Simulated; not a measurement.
# TiCo3 (Pm-3m): settings compared

The runs below take TiCo3 through single point, equation of state, phonons, with r2SCAN, PBE.

Program: an electronic-structure code. These are calculated values, not measurements. Logs are shortened: lines on timing, memory, paths and dates and some standing lists are left out, and cuts for length are marked.

## 1. The crystal as given

The structure is cubic, space group Pm-3m (No. 221). The conventional cell has a = 3.571 Å, b = 3.571 Å, c = 3.571 Å, α = 90.00°, β = 90.00°, γ = 90.00°. Co (site symmetry 4/mmm) is surrounded by 8 Co at 2.53 Å and 4 Ti at 2.53 Å. Around Ti (site symmetry m-3m) lie 12 Co at 2.53 Å.

## 2. Single point, r2SCAN, collinear spin, ferromagnetic start, 10.70 Å³/atom (volume scaled by 0.94)

File input.yaml:

```yaml
crystal:
  lattice:
    - [3.4981019942, 0.0, 0.0]
    - [0.0, 3.4981019942, 0.0]
    - [0.0, 0.0, 3.4981019942]
  atoms:
    - { symbol: Co, position: [0.5, 0.5, 0.0], spin: 2.0 }
    - { symbol: Co, position: [0.5, 0.0, 0.5], spin: 2.0 }
    - { symbol: Co, position: [0.0, 0.5, 0.5], spin: 2.0 }
    - { symbol: Ti, position: [0.0, 0.0, 0.0], spin: 1.0 }
hamiltonian:
  xc: r2scan
  pseudopotentials: { kind: paw }
magnetization:
  spin_polarized: true
kpoints:
  mp_grid: { grid: [8, 8, 8] }
scf:
  occupations: { method: fermi_dirac, width: 0.05 }
output:
  forces: true
  stress: true
  eigenvalues: true
```

Potentials or basis: built-in PAW.

Run with:

```console
> dft run input.yaml --threads 2 --pin off --max-ram 5632MiB --backend cpu --events-out ev --progress --plain --runs-dir out
```

What it wrote:

```text
Warning: RAYON_NUM_THREADS=2 ignored (pool sized by the plan → 2); use --threads N
Engine: dft, x86_64-unknown-linux-gnu
Pseudopotentials: kind: paw
Pseudopotential: Co, paw, valence charge 17, recommended cutoff 500 eV (meta_gga), Co.paw
Pseudopotential: Ti, paw, valence charge 12, recommended cutoff 500 eV (meta_gga), Ti.paw
Functional definition: r2SCAN
  parameter k0 = 0.174
  parameter k1 = 0.065
  parameter a1 = 4.9479
  exchange = r2scan_x(k0 = k0, k1 = k1, a1 = a1)
  correlation = r2scan_c
Crystal: 4 atoms, lattice volume = 42.805 Å³
Basis set: ecut = 500 eV, 1045 PW (Γ), exchange–correlation on 108×108×108 points (64 copies of the dense FFT grid, shifted against one another)
Bands: 42, of which v1, the nominal top of the filled ones, is band 32 counted from 1 (31 counted from 0)
Symmetry: 48 space group operations
Space group: Pm-3m (ITA 221), of the structure as read, at distance tolerance 3.5e-5 Å
Magnetic group: BNS 221.92 (UNI 1594), of the structure as read, at distance tolerance 3.5e-5 Å
k-points: 35 of 512
Non-local potential: Co, projectors of the file, l = 0: 3, l = 1: 2, l = 2: 3, l = 3: 1
Non-local potential: Ti, projectors of the file, l = 0: 3, l = 1: 2, l = 2: 3, l = 3: 1
PAW form: soft (Blöchl's): semilocal exchange-correlation on the pseudo side does not see the compensation charge
PAW frozen core: Co, regenerated for the run's functional (the file was generated under x = pbe(κ = 0.804, μ = 0.2195149727645171), c = pbe(β = 0.06672455060314922))
PAW frozen core: Ti, regenerated for the run's functional (the file was generated under x = pbe(κ = 0.804, μ = 0.2195149727645171), c = pbe(β = 0.06672455060314922))
PAW one-centre angular grid: Co, 590 points (default); XC on 160 Gauss nodes
PAW one-centre angular grid: Ti, 590 points (default); XC on 160 Gauss nodes
Initial density: superposition of atomic densities (chi_scale 0.1, normalization cell)
Starting moments: Σ|m| = 7 μB on 4 of 4 sites
Initial wavefunctions: pseudopotential atomic-orbital guess
Functional: x = r2scan, c = r2scan; τ floored in thin density (d = 2e-4 eV/Å³)
SCF iter   1: F=—  HF=-17895.980112 eV  |F-HF|=—  |Δ(HF+E_count)|=         —  Δρ=9.60e-2 (↑9.60e-2 ↓5.42e-2)  dr2=4.31e0  dr2_τ=6.47e-2  dr2_m=8.06e-1  M=4.513 μB ∫|m|=4.859 μB  β_m=0.84  ethr=3.10e-3  ⟨swp⟩=5.4  Hψ=9362  notcnv=0  defer=3
Mixer restart at iter 1: flushing history
preconditioner: auto → Kerker (q_TF=auto, 2.910 Å⁻¹)  [metal: Δε(μ)=0.006 eV  Ē_g=7.606 eV  σ=0.050 eV  W_gap=0.03  n_scr=18 (ndim 8)  ℏωp=31.6 eV  f_vac=0.000  D(μ)=7.13/eV (n_scr^D=122)]
spin=Collinear: Kerker preconditioning applied to the charge; magnetization (m = ρ↑ − ρ↓) channel mixes plain (no charge-response kernel on spin).
SCF iter   2: F=—  HF=-17895.215556 eV  |F-HF|=—  |Δ(HF+E_count)|=   7.65e-1  Δρ=4.03e-2 (↑4.03e-2 ↓2.73e-2)  dr2=9.20e-1  dr2_τ=3.24e-2  dr2_m=2.38e-1  M=3.610 μB ∫|m|=4.817 μB  β_m=1.00  ethr=3.10e-3  ⟨swp⟩=2.4  Hψ=5358  notcnv=0  defer=128  κ⁻¹=1.0e0(r=1)
SCF iter   3: F=—  HF=-17896.748788 eV  |F-HF|=—  |Δ(HF+E_count)|=    1.53e0  Δρ=2.30e-2 (↑1.94e-2 ↓2.30e-2)  dr2=5.91e-1  dr2_τ=3.47e-3  dr2_m=3.74e-2  M=3.012 μB ∫|m|=4.857 μB  β_m=1.00  ethr=1.46e-3  ⟨swp⟩=2.3  Hψ=3653  notcnv=0  defer=130  κ⁻¹=3.9e-2(r=2)
SCF iter   4: F=—  HF=-17898.710923 eV  |F-HF|=—  |Δ(HF+E_count)|=    1.96e0  Δρ=1.34e-2 (↑1.34e-2 ↓9.25e-3)  dr2=2.34e-1  dr2_τ=4.85e-4  dr2_m=5.18e-3  M=2.891 μB ∫|m|=4.861 μB  β_m=1.00  ethr=9.38e-4  ⟨swp⟩=3.0  Hψ=4965  notcnv=0  defer=129  κ⁻¹=1.3e-2(r=3)
SCF iter   5: F=—  HF=-17899.426071 eV  |F-HF|=—  |Δ(HF+E_count)|=         —  Δρ=9.52e-3 (↑7.05e-3 ↓9.52e-3)  dr2=6.89e-2  dr2_τ=7.89e-4  dr2_m=1.42e-2  M=2.876 μB ∫|m|=4.820 μB  β_m=1.00  ethr=3.72e-4  ⟨swp⟩=2.7  Hψ=5221  notcnv=0  defer=152
Mixer restart at iter 5: flushing history
SCF iter   6: F=—  HF=-17899.460397 eV  |F-HF|=—  |Δ(HF+E_count)|=   3.43e-2  Δρ=5.51e-3 (↑4.99e-3 ↓5.51e-3)  dr2=5.06e-2  dr2_τ=2.58e-4  dr2_m=3.49e-4  M=2.866 μB ∫|m|=4.819 μB  β_m=1.00  ethr=1.09e-4  ⟨swp⟩=2.0  Hψ=3500  notcnv=0  defer=152  κ⁻¹=1.0e0(r=1)
SCF iter   7: F=—  HF=-17899.500785 eV  |F-HF|=—  |Δ(HF+E_count)|=   4.04e-2  Δρ=3.90e-3 (↑3.22e-3 ↓3.90e-3)  dr2=2.08e-2  dr2_τ=1.83e-4  dr2_m=1.45e-4  M=2.857 μB ∫|m|=4.804 μB  β_m=1.00  ethr=8.04e-5  ⟨swp⟩=2.0  Hψ=3493  notcnv=0  defer=152  κ⁻¹=3.4e-1(r=2)
SCF iter   8: F=—  HF=-17899.521825 eV  |F-HF|=—  |Δ(HF+E_count)|=   2.10e-2  Δρ=2.14e-3 (↑2.14e-3 ↓1.87e-3)  dr2=3.28e-3  dr2_τ=6.81e-5  dr2_m=2.10e-5  M=2.846 μB ∫|m|=4.779 μB  β_m=1.00  ethr=3.30e-5  ⟨swp⟩=2.2  Hψ=4645  notcnv=0  defer=150  κ⁻¹=1.2e-2(r=3)
SCF iter   9: F=—  HF=-17899.523606 eV  |F-HF|=—  |Δ(HF+E_count)|=   1.78e-3  Δρ=1.57e-3 (↑1.32e-3 ↓1.57e-3)  dr2=1.48e-3  dr2_τ=5.50e-5  dr2_m=1.58e-5  M=2.852 μB ∫|m|=4.787 μB  β_m=1.00  ethr=5.20e-6  ⟨swp⟩=2.1  Hψ=4585  notcnv=0  defer=150  κ⁻¹=2.7e-3(r=4)
SCF iter  10: F=—  HF=-17899.525149 eV  |F-HF|=—  |Δ(HF+E_count)|=   1.54e-3  Δρ=5.27e-4 (↑3.46e-4 ↓5.27e-4)  dr2=9.69e-5  dr2_τ=3.16e-6  dr2_m=1.64e-5  M=2.858 μB ∫|m|=4.802 μB  β_m=1.00  ethr=2.35e-6  ⟨swp⟩=2.0  Hψ=5724  notcnv=0  defer=156  κ⁻¹=1.6e-4(r=5)
SCF iter  11: F=—  HF=-17899.525568 eV  |F-HF|=—  |Δ(HF+E_count)|=   4.19e-4  Δρ=3.99e-4 (↑2.87e-4 ↓3.99e-4)  dr2=6.87e-5  dr2_τ=1.27e-6  dr2_m=3.19e-6  M=2.857 μB ∫|m|=4.800 μB  β_m=1.00  ethr=1.54e-7  ⟨swp⟩=2.1  Hψ=3797  notcnv=0  defer=156  κ⁻¹=1.5e-4(r=6)
SCF iter  12: F=—  HF=-17899.526189 eV  |F-HF|=—  |Δ(HF+E_count)|=   6.21e-4  Δρ=2.11e-4 (↑1.10e-4 ↓2.11e-4)  dr2=2.00e-5  dr2_τ=2.37e-7  dr2_m=1.87e-6  M=2.855 μB ∫|m|=4.792 μB  β_m=1.00  ethr=1.09e-7  ⟨swp⟩=2.0  Hψ=5178  notcnv=0  defer=156  κ⁻¹=2.2e-5(r=7)
SCF iter  13: F=—  HF=-17899.526201 eV  |F-HF|=—  |Δ(HF+E_count)|=   1.22e-5  Δρ=9.17e-5 (↑9.17e-5 ↓8.82e-5)  dr2=7.87e-6  dr2_τ=1.41e-7  dr2_m=1.46e-7  M=2.854 μB ∫|m|=4.787 μB  β_m=1.00  ethr=3.17e-8  ⟨swp⟩=2.0  Hψ=5160  notcnv=0  defer=156  κ⁻¹=9.7e-6(r=8)
SCF iter  14: F=—  HF=-17899.526216 eV  |F-HF|=—  |Δ(HF+E_count)|=   1.50e-5  Δρ=9.38e-5 (↑4.76e-5 ↓9.38e-5)  dr2=3.85e-6  dr2_τ=3.99e-8  dr2_m=5.63e-7  M=2.855 μB ∫|m|=4.787 μB  β_m=1.00  ethr=1.25e-8  ⟨swp⟩=2.1  Hψ=4353  notcnv=0  defer=156  κ⁻¹=2.4e-5(r=8)
SCF iter  15: F=—  HF=-17899.526226 eV  |F-HF|=—  |Δ(HF+E_count)|=   1.02e-5  Δρ=5.85e-5 (↑3.10e-5 ↓5.85e-5)  dr2=1.51e-6  dr2_τ=2.71e-8  dr2_m=1.04e-7  M=2.855 μB ∫|m|=4.788 μB  β_m=1.00  ethr=6.12e-9  ⟨swp⟩=2.3  Hψ=4187  notcnv=0  defer=156  κ⁻¹=2.3e-6(r=8)
SCF iter  16: F=—  HF=-17899.526228 eV  |F-HF|=—  |Δ(HF+E_count)|=   2.31e-6  Δρ=2.54e-5 (↑1.18e-5 ↓2.54e-5)  dr2=2.97e-7  dr2_τ=1.68e-9  dr2_m=2.63e-8  M=2.855 μB ∫|m|=4.789 μB  β_m=1.00  ethr=2.39e-9  ⟨swp⟩=2.4  Hψ=4552  notcnv=0  defer=156  κ⁻¹=3.8e-5(r=8)
SCF iter  17: F=—  HF=-17899.526229 eV  |F-HF|=—  |Δ(HF+E_count)|=   4.93e-7  Δρ=5.98e-6 (↑5.28e-6 ↓5.98e-6)  dr2=1.80e-8  dr2_τ=3.75e-10  dr2_m=1.65e-9  M=2.855 μB ∫|m|=4.789 μB  β_m=1.00  ethr=4.72e-10  ⟨swp⟩=2.1  Hψ=5014  notcnv=0  defer=156  κ⁻¹=4.0e-6(r=8)
SCF iter  18: F=—  HF=-17899.526229 eV  |F-HF|=—  |Δ(HF+E_count)|=   1.20e-7  Δρ=4.15e-6 (↑4.15e-6 ↓4.10e-6)  dr2=5.28e-9  dr2_τ=1.81e-10  dr2_m=9.55e-10  M=2.855 μB ∫|m|=4.789 μB  β_m=1.00  ethr=2.86e-11  ⟨swp⟩=2.0  Hψ=4728  notcnv=0  defer=156  κ⁻¹=4.1e-5(r=8)
SCF iter  19: F=—  HF=-17899.526229 eV  |F-HF|=—  |Δ(HF+E_count)|=   6.05e-8  Δρ=3.15e-6 (↑3.15e-6 ↓2.75e-6)  dr2=1.70e-9  dr2_τ=7.35e-11  dr2_m=1.61e-9  M=2.855 μB ∫|m|=4.789 μB  β_m=1.00  ethr=8.39e-12  ⟨swp⟩=2.0  Hψ=5150  notcnv=0  defer=156  κ⁻¹=1.3e-5(r=8)
SCF iter  20: F=-17899.526229 eV  HF=-17899.526229 eV  |F-HF|=2.03e-8  |Δ(HF+E_count)|=   3.00e-8  Δρ=4.91e-6 (↑4.91e-6 ↓4.91e-6)  dr2=3.27e-8  dr2_τ=1.34e-10  dr2_m=1.67e-10  M=2.855 μB ∫|m|=4.789 μB  ethr=2.70e-12  ⟨swp⟩=6.9  Hψ=10348  notcnv=0
SCF 1 converged in 20 iterations: F = -17899.526229 eV  dr2 = 3.27e-8
this state was not tested for a lower state beside it, because the mixer in use, unlike msr1, does not test its closes by its own steps (another_mixer; see scf.mixing.algorithm and scf.lower_state_search)
SCF converged after 20 iterations
Magnetization: 2.8553 μB (32.9276 up, 30.0724 down)
Absolute magnetization: 4.7917 μB (∫|ρ↑−ρ↓|, with the PAW one-centre terms)
Spin contamination: 0.3386 ħ² per cell (⟨S²⟩ above its minimum at these occupations)
Per-site moments (μB) at R_I (Å): [(1.263028644670622, 1.0203318020696646), (1.2630286446706216, 1.0203318020696646), (1.263028644670621, 1.0203318020696646), (-0.5173866490665624, 1.0203318020696646)]
Free energy (F): -17899.526229 eV
Harris-Foulkes:  -17899.526229 eV  (|F-HF|=2.03e-8)
Internal energy: -17899.496797 eV  (E = F + TS)
E sigma→0 (E₀):  -17899.511513 eV
Entropy (-TS):   -0.029432 eV (-7.358 meV/atom)
Fermi energy:    19.966488 eV
--- Per-component energies (eV) ---
  E_band       = -832.943674
  E_kinetic    = 1655.166129
  E_local      = -9173.329914  (includes V_loc(G=0)·N_el)
  E_nonlocal   = 1374.269492
  E_hartree    = 3899.593105
  E_xc         = -572.134448
  E_vxc        = -832.299812  (∫ρ·V_xc dr)
  E_paw        = -5631.439574  (= ΣΔE_a)
  E_vpaw       = -1710.014750  (= ΣTr[D̂ρ^β])
  E_aug_tail   = 0.000216  (compensation charges beyond the density's cutoff)
  E_vtau       = 54.062150  (kinetic-family band-sum trace: ∫τ·v_τ [+ j·A + Jᵃ·Aᵃ] dr)
  E_ewald      = -9450.482726
  E_core_change = -1.139076  (= ΣΔE_core)
  E_smearing   = -0.029432  (= −TS)
  E_closure    = -0.000000  (closes the sum)
  Σ components = -17899.526229   (vs F -17899.526229, Δ=0.00e0)
--- Forces (eV/Å), atoms counted from 1 ---
  atom   1  Co    -0.00000000    -0.00000000     0.00000000
  atom   2  Co     0.00000000    -0.00000000     0.00000000
  atom   3  Co     0.00000000     0.00000000     0.00000000
  atom   4  Ti    -0.00000000    -0.00000000     0.00000000
  max |Σ_I F_I| component: 1.63e-28 eV/Å
--- Stress (GPa, compression-positive) ---
       18.313400      -0.000000       0.000000
        0.000000      18.313400       0.000000
        0.000000       0.000000      18.313400
  P = ⅓ Tr σ = 18.3134 GPa (183.134 kbar)
--- Band table (eV; the first three rows and the last of 70) ---
  k-point 0 ↑: bands = ["-79.7032", "-79.6455", "-79.6455", "-41.6390", "-41.6390", "-41.6390", "-41.4404", "-41.4404", "-41.4404", "-41.3934", "-41.3934", "-41.3934", "-38.6093", "-13.8434", "-13.8434", "-13.8434", "10.9318", "14.2762", "14.2762", "14.4881", "15.1692", "15.1692", "15.1692", "17.5412", "17.5412", "17.5412", "18.3406", "18.3406", "18.8817", "19.4578", "19.4578", "19.4578", "22.2022", "22.2022", "23.2132", "23.2132", "23.2132", "23.6544", "23.6544", "23.6544", "31.9116", "32.2830"]
  k-point 1 ↑: bands = ["-79.7012", "-79.6475", "-79.6455", "-41.6344", "-41.6344", "-41.6317", "-41.4419", "-41.4419", "-41.4408", "-41.4037", "-41.3965", "-41.3965", "-38.6062", "-13.8570", "-13.8442", "-13.8442", "11.1613", "14.3699", "14.4167", "14.5830", "15.2433", "15.2662", "15.2662", "17.4551", "17.5963", "17.5963", "18.2534", "18.3512", "18.7967", "19.1384", "19.1384", "19.4580", "21.4565", "22.1063", "22.5074", "22.5074", "23.1242", "23.6357", "24.6744", "24.6744", "31.9297", "32.1919"]
  k-point 2 ↑: bands = ["-79.6958", "-79.6528", "-79.6455", "-41.6222", "-41.6222", "-41.6106", "-41.4470", "-41.4470", "-41.4419", "-41.4318", "-41.4035", "-41.4035", "-38.5987", "-13.8896", "-13.8460", "-13.8460", "11.8209", "14.5553", "14.8006", "14.8521", "15.4518", "15.5544", "15.5544", "17.2168", "17.7133", "17.7133", "18.0155", "18.3527", "18.4383", "18.4383", "18.5684", "19.4586", "19.8309", "21.8015", "21.8015", "21.8702", "22.9751", "23.5917", "26.1874", "26.1874", "31.6179", "31.9168"]
  k-point 34 ↓: bands = ["-77.6409", "-77.6409", "-77.6409", "-39.6587", "-39.6463", "-39.6463", "-39.6463", "-39.4174", "-39.4174", "-39.4174", "-39.3282", "-39.3282", "-39.2463", "-14.5601", "-14.5601", "-14.5601", "14.8576", "14.8576", "14.8576", "15.7150", "18.7146", "18.7146", "18.7146", "18.7391", "18.7391", "18.9855", "18.9855", "18.9855", "19.0975", "20.0440", "20.0440", "20.0440", "21.2377", "21.2377", "21.2377", "22.5280", "22.5280", "22.5280", "23.1074", "23.1074", "29.0763", "29.0763"]
```

It used 98 s of CPU time on 2 threads of Intel(R) Xeon(R) Processor @ 2.50GHz (Skylake/Cascade Lake), on a shared host, which was overloaded at the time.

What came out:

```
Free energy            : -17899.5262 eV
Pressure               : 18.3 GPa
Band gap on the k mesh : none (metal or under the smearing width)
Net moment             : 2.86 μB per cell
Absolute moment        : 4.79 μB per cell
Site moments           : Co +1.26; Ti -0.52 μB
```

Caveat: the magnetic or orbital state may not be the lowest; the PAW data sets come from PBE, with cores solved anew for the run's functional, which leaves a small shift of forces and pressure; the starting moments weren't kept.

## 3. Single point, r2SCAN, collinear spin, ferromagnetic start, 10.93 Å³/atom (volume scaled by 0.96)

Changes to input.yaml since step 2:

```diff
@@ -2,5 +2,5 @@
   lattice:
-    - [3.4981019942, 0.0, 0.0]
-    - [0.0, 3.4981019942, 0.0]
-    - [0.0, 0.0, 3.4981019942]
+    - [3.522737327, 0.0, 0.0]
+    - [0.0, 3.522737327, 0.0]
+    - [0.0, 0.0, 3.522737327]
   atoms:
```

Potentials or basis: built-in PAW.

Run with:

```console
> dft run input.yaml --threads 2 --pin off --max-ram 5632MiB --backend cpu --events-out ev --progress --plain --runs-dir out
```

It took 2.6 min on 2 threads of Intel Xeon at 2.50GHz (Skylake/Cascade Lake), shared host; peak memory 0.6 GiB.

It converged, with:

| Quantity | Value |
| --- | --- |
| Free energy | -17899.6141 eV |
| Pressure | 12.7 GPa |
| Band gap on the k mesh | none (metal or under the smearing width) |
| Net moment | 2.87 μB per cell |
| Absolute moment | 4.92 μB per cell |
| Site moments | Co +1.29; Ti -0.55 μB |

Caveat: the magnetic or orbital state may not be the lowest; the PAW data sets come from PBE, with cores solved anew for the run's functional, which leaves a small shift of forces and pressure; the starting moments weren't kept.

## 4. Single point, r2SCAN, collinear spin, ferromagnetic start, 11.16 Å³/atom (volume scaled by 0.98)

Changes to input.yaml since step 3:

```diff
@@ -2,5 +2,5 @@
   lattice:
-    - [3.522737327, 0.0, 0.0]
-    - [0.0, 3.522737327, 0.0]
-    - [0.0, 0.0, 3.522737327]
+    - [3.5470328349, 0.0, 0.0]
+    - [0.0, 3.5470328349, 0.0]
+    - [0.0, 0.0, 3.5470328349]
   atoms:
```

Run with:

```console
> dft run input.yaml --threads 2 --pin off --max-ram 5632MiB --backend cpu --events-out ev --progress --plain --runs-dir out
```

It took 2.4 min on 2 threads of Intel Xeon at 2.50GHz (Skylake/Cascade Lake), shared host; peak memory 0.61 GiB.

The run converged. Its results:

- Free energy: -17899.6715 eV
- Pressure: 7.6 GPa
- Band gap on the k mesh: none (metal or under the smearing width)
- Net moment: 2.88 μB per cell
- Absolute moment: 5.04 μB per cell
- Site moments: Co +1.31; Ti -0.58 μB

Caveat: the magnetic or orbital state may not be the lowest; the PAW data sets come from PBE, with cores solved anew for the run's functional, which leaves a small shift of forces and pressure; the starting moments weren't kept.

## 5. Single point, r2SCAN, collinear spin, ferromagnetic start, 11.38 Å³/atom

Changes to input.yaml since step 4:

```diff
@@ -2,5 +2,5 @@
   lattice:
-    - [3.5470328349, 0.0, 0.0]
-    - [0.0, 3.5470328349, 0.0]
-    - [0.0, 0.0, 3.5470328349]
+    - [3.571, 0.0, 0.0]
+    - [0.0, 3.571, 0.0]
+    - [0.0, 0.0, 3.571]
   atoms:
```

Run with:

```console
> dft run input.yaml --threads 2 --pin off --max-ram 5632MiB --backend cpu --events-out ev --progress --plain --runs-dir out
```

It used 100 s of CPU time on 2 threads of Intel(R) Xeon(R) Processor @ 2.50GHz (Skylake/Cascade Lake) (shared host), which was overloaded at the time.

The run converged. Its results:

* Free energy: -17899.7015 eV
* Pressure: 3.1 GPa
* Band gap on the k mesh: none (metal or under the smearing width)
* Net moment: 2.89 μB per cell
* Absolute moment: 5.17 μB per cell
* Site moments: Co +1.33; Ti -0.61 μB

Caveat: the magnetic or orbital state may not be the lowest; the PAW data sets come from PBE, with cores solved anew for the run's functional, which leaves a small shift of forces and pressure; the starting moments weren't kept.

## 6. Single point, r2SCAN, collinear spin, ferromagnetic start, 11.61 Å³/atom (volume scaled by 1.02)

Changes to input.yaml since step 5:

```diff
@@ -2,5 +2,5 @@
   lattice:
-    - [3.571, 0.0, 0.0]
-    - [0.0, 3.571, 0.0]
-    - [0.0, 0.0, 3.571]
+    - [3.5946496958, 0.0, 0.0]
+    - [0.0, 3.5946496958, 0.0]
+    - [0.0, 0.0, 3.5946496958]
   atoms:
@@ -23 +23,5 @@
   eigenvalues: true
+  write_density: true
+  write_potential: true
+  elf: true
+  volumetric_format: npy
```

Potentials or basis: built-in PAW.

Run with:

```console
> dft run input.yaml --threads 2 --pin off --max-ram 5632MiB --backend cpu --events-out ev --progress --plain --runs-dir out
```

Run time: 2.9 min. Hardware: 2 threads of Intel Xeon at 2.50GHz (Skylake/Cascade Lake), shared host; peak memory 0.61 GiB.

Results (log left out):

| Quantity | Value |
| --- | --- |
| Free energy | -17899.7071 eV |
| Pressure | -1.0 GPa |
| Band gap on the k mesh | none (metal or under the smearing width) |
| Net moment | 2.89 μB per cell |
| Absolute moment | 5.29 μB per cell |
| Site moments | Co +1.35; Ti -0.65 μB |

Caveat: the magnetic or orbital state may not be the lowest; the PAW data sets come from PBE, with cores solved anew for the run's functional, which leaves a small shift of forces and pressure; the starting moments weren't kept.

## 7. Single point, r2SCAN, collinear spin, ferromagnetic start, 11.84 Å³/atom (volume scaled by 1.04)

Changes to input.yaml since step 6:

```diff
@@ -2,5 +2,5 @@
   lattice:
-    - [3.5946496958, 0.0, 0.0]
-    - [0.0, 3.5946496958, 0.0]
-    - [0.0, 0.0, 3.5946496958]
+    - [3.617992231, 0.0, 0.0]
+    - [0.0, 3.617992231, 0.0]
+    - [0.0, 0.0, 3.617992231]
   atoms:
```

Run with:

```console
> dft run input.yaml --threads 2 --pin off --max-ram 5632MiB --backend cpu --events-out ev --progress --plain --runs-dir out
```

It took 3.4 min on 2 threads of Intel Xeon at 2.50GHz (Skylake/Cascade Lake), shared host; peak memory 0.61 GiB.

The run converged. Its results:

```
Free energy            : -17899.6907 eV
Pressure               : -4.7 GPa
Band gap on the k mesh : none (metal or under the smearing width)
Net moment             : 2.89 μB per cell
Absolute moment        : 5.41 μB per cell
Site moments           : Co +1.37; Ti -0.68 μB
```

Caveat: the magnetic or orbital state may not be the lowest; the PAW data sets come from PBE, with cores solved anew for the run's functional, which leaves a small shift of forces and pressure; the starting moments weren't kept.

(Part 1 of 2 ends here.)
